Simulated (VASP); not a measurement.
Input of a VASP 6.6.1 run:

Contents of INCAR:

```
SYSTEM = CaSe
PREC = Accurate
ENCUT = 520
EDIFF = 1E-6
ISMEAR = 0
SIGMA = 0.02
LREAL = .FALSE.
LASPH = .TRUE.
NELM = 100
ALGO = Normal
ISIF = 2
LWAVE = .FALSE.
LCHARG = .FALSE.
GGA = PE
NBANDS = 15
```

KPOINTS

```
Automatic mesh
0
G
  6 6 6
  0 0 0
```

POSCAR

```
CaSe
1.0
    0.0000000000      3.3000000000      3.3000000000
    3.3000000000      0.0000000000      3.3000000000
    3.3000000000      3.3000000000      0.0000000000
Ca Se
1 1
Direct
    0.0000000000      0.0000000000      0.0000000000
    0.8068181818      0.6931818182      0.8068181818
```

Potentials or basis: VASP PAW PBE potentials, release 64 (Ca_sv, Se).

Run with:

```sh
$ cat potpaw_PBE.64/Ca_sv/POTCAR potpaw_PBE.64/Se/POTCAR > POTCAR
$ mpirun -np 1 vasp_std > vasp.out
```

(1) What does it give for the pressure?

(2) What does it give for the largest force?

Results:

(1) 1.4 GPa.

(2) 1.343 eV/Å.

Caveat: forces of over 1 eV/Å show positions far from the minimum, so gaps and moduli don't describe the material at rest.

The PBE single point behind this (2 atoms in its input) needed 51 s (wall time) on one MPI rank of Intel Xeon Platinum 8559C (Emerald Rapids). The host was shared with other jobs, which can slow a run.
